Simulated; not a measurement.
# Zr₂Ni: do energies and stresses tell the same story?

These are results of DFT PBEsol, scalar-relativistic, plane waves, PAW, not measurements.

Cutoff 420 eV; k points 10×10×10 on the computed 6-atom cell (Γ-centred); Gaussian smearing, width 0.10 eV; no spin polarisation.

Relaxed cell: I4/mcm, a = 6.421 Å, b = 6.421 Å, c = 5.147 Å, α = 90.00°, β = 90.00°, γ = 90.00°, 6 atoms in the primitive cell. Whether it is the stable form of this composition wasn't checked.

Energies at zero smearing and pressures from the stress tensor, at volumes with shape and atoms relaxed:
| V (Å³/atom) | E − E(first) (meV/atom) | P (GPa) |
| --- | --- | --- |
| 15.565 | 0.00 | 21.08 |
| 16.095 | -58.69 | 14.61 |
| 16.626 | -97.52 | 9.02 |
| 17.156 | -119.16 | 4.19 |
| 17.687 | -125.87 | 0.00 |
| 18.218 | -119.65 | -3.62 |
| 18.748 | -102.31 | -6.72 |
| 19.456 | -64.56 | -10.20 |

Problem. Check P = −dE/dV between neighbouring volumes, and get the bulk modulus from the pressures alone.

Solution. With 1 eV/Å³ = 160.2 GPa:
```json
{"middle V (Å³/atom)": "15.830", "−ΔE/ΔV (GPa)": "17.720", "mean P (GPa)": "17.847"}
{"middle V (Å³/atom)": "16.360", "−ΔE/ΔV (GPa)": "11.725", "mean P (GPa)": "11.814"}
{"middle V (Å³/atom)": "16.891", "−ΔE/ΔV (GPa)": "6.535", "mean P (GPa)": "6.602"}
{"middle V (Å³/atom)": "17.422", "−ΔE/ΔV (GPa)": "2.025", "mean P (GPa)": "2.093"}
{"middle V (Å³/atom)": "17.952", "−ΔE/ΔV (GPa)": "-1.876", "mean P (GPa)": "-1.810"}
{"middle V (Å³/atom)": "18.483", "−ΔE/ΔV (GPa)": "-5.236", "mean P (GPa)": "-5.170"}
{"middle V (Å³/atom)": "19.102", "−ΔE/ΔV (GPa)": "-8.550", "mean P (GPa)": "-8.461"}
```

The two differ by 0.13 GPa at most. The mean of two end pressures misses the average over a step by about ΔV² P″/12, up to 0.08 GPa here; with that taken off 0.05 GPa remains. The stress is the derivative of the free energy, not of the energy at zero smearing, and with free energies 0.01 GPa remains. Around V = 17.687 Å³/atom, the two neighbours give B = −V ΔP/ΔV = 17.687 × 7.81 / 1.061 = 130.1 GPa, against B0 = 129.3 GPa from the Birch–Murnaghan fit of the energies.

Spin polarisation was left out, and a magnetic state may lie lower.

A ferromagnetic start lost its moments in a first run, so spin was left out; other magnetic orders weren't tried.

Wall-clock times with 6 atoms in the input, where recorded: PBEsol fixed-volume relaxation (4 runs), 4 to 5.1 min each; PBEsol single point, 4.9 min; PBEsol cell relaxation, 6.9 min. They ran on one thread of Arm Neoverse N1. Launch command: `dft run input.yaml --threads 1 --pin off --max-ram 2560MiB --backend cpu --events-out ev --progress --plain --runs-dir out`. Each time covers all that its run computed. The hosts were shared, and the program was a development build.
